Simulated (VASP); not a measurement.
# NbRh in VASP: convergence with k mesh

Input of the first run (k mesh 2 × 2 × 2); the others differ in this setting and in those tied to it:

INCAR

```
  PREC = Accurate
  ENCUT = 520
  EDIFF = 1E-6
  ISMEAR = 1
  SIGMA = 0.1
  LREAL = F
  LASPH = T
  NELM = 60
  ALGO = Fast
  ISIF = 2
  LWAVE = F
  LCHARG = F
  GGA = PE
```

Contents of KPOINTS:

```
regular mesh
0
Gamma
  2 2 2
```

POSCAR

```
NbRh
1.0
    2.8420000000      0.0000000000      0.0000000000
    0.0000000000      2.8420000000      0.0000000000
    0.0000000000      0.0000000000      3.8090000000
Rh Nb
1 1
Direct
    0.5000000000      0.5000000000      0.5000000000
    0.0000000000      0.0000000000      0.0000000000
```

Potentials or basis: VASP PAW PBE potentials, release 64 (Rh_pv, Nb_sv).

Command:

```sh
$ cat potpaw_PBE.64/Rh_pv/POTCAR potpaw_PBE.64/Nb_sv/POTCAR > POTCAR
$ mpirun -np 1 vasp_std > vasp.out
```

Hardware: 1 thread of Intel(R) Xeon(R) Platinum 8488C (Sapphire Rapids), on a shared host.

Q: The values tried are 2 × 2 × 2, 3 × 3 × 3, 4 × 4 × 3, 5 × 5 × 4, 7 × 7 × 5, 8 × 8 × 6, 11 × 11 × 8, 13 × 13 × 10, 15 × 15 × 11, loosest first. From which on does the energy stay within 1 meV/atom of the tightest run that finished?

A: From 13 × 13 × 10 on.

| k mesh | energy less the tightest run, at zero smearing (meV/atom) | pressure (GPa) | SCF cycles | CPU time (s) | peak memory (GiB) |
| --- | --- | --- | --- | --- | --- |
| 2 × 2 × 2 | -95.83 | 0.99 | 22 | 5.4 | 0.13 |
| 3 × 3 × 3 | -49.09 | 5.03 | 23 | 5.8 | 0.14 |
| 4 × 4 × 3 | -14.60 | 7.31 | 21 | 7.3 | 0.13 |
| 5 × 5 × 4 | -0.17 | 8.32 | 22 | 10 | 0.14 |
| 7 × 7 × 5 | 20.18 | 7.51 | 22 | 15 | 0.14 |
| 8 × 8 × 6 | -0.37 | 7.12 | 22 | 28 | 0.16 |
| 11 × 11 × 8 | 1.08 | 7.33 | 22 | 43 | 0.18 |
| 13 × 13 × 10 | -0.50 | 7.50 | 22 | 68 | 0.21 |
| 15 × 15 × 11 | 0.00 | 7.21 | 24 | 95 | 0.24 |

Not settled before the last step: the pressure (to 0.1 GPa). Meshes of other sizes hit other points, so gaps and Fermi surfaces needn't settle smoothly. The tightest run that finished is the yardstick and may itself not be fully converged.
